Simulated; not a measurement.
**Si2Mo: the effect of Hubbard term**

Crystal: Si2Mo.

```
Mo Si
1.0
    -1.60000    1.60000    3.93050
     1.60000   -1.60000    3.93050
     1.60000    1.60000   -3.93050
Mo Si
1 2
Direct
  0.00000 0.00000 0.00000
  0.66700 0.66700 0.00000
  0.33300 0.33300 0.00000
```

Alike in all runs:

```yaml
Program: an electronic-structure code
Task: projected density of states
Functional: PBE
Potentials_or_basis: built-in PAW
Cutoff: "420 eV (not typed: the program's choice for these potentials)"
k_mesh: 12 × 12 × 12
Occupations: fermi-dirac, width 0.05 eV
Spin: no spin polarisation
Hubbard_projectors: ortho-atomic (the default)
Double_counting: fll (the default)
```

```tsv
Hubbard term	pressure (GPa)	largest force (eV/Å)
none	?	?
Mo d U = 1 eV	2.0	0.34
Mo d U = 2 eV	1.7	0.41
Mo d U = 3 eV	1.5	0.48
Mo d U = 4 eV	1.3	0.55
Mo d U = 5 eV	1.2	0.62
Mo d U = 6 eV	1.2	0.69
Mo d U = 8 eV	2.0	0.84
```

**Question.** What does the run with Hubbard term none give?

**Answer.** Pressure 2.2 GPa; largest force 0.28 eV/Å.

Worked out: A parabola through the other rows of the pressure, of slope -0.591 GPa per eV there, extrapolates to 2.6 GPa, against the run's 2.2. A straight line through the other rows of the largest force, of slope 0.0711 eV/Å per eV, extrapolates to 0.27 eV/Å, against the run's 0.28.

Caveats: the density of states is complete only up to the lowest level of the last band computed; U without spin polarisation on a metal has little footing (some runs); the U is typed as a test and isn't derived for this compound (some runs).

Cost: 8 timed runs behind this (inputs of 3 atoms) needed 8.1 to 12 s of wall time each (median 11 s), on 2 threads of Arm Neoverse V1. Launch command: `dft run input.yaml --threads 2 --pin off --max-ram 5632MiB --backend cpu --events-out ev --progress --plain --runs-dir out`. The hosts were shared, and the program was a development build.
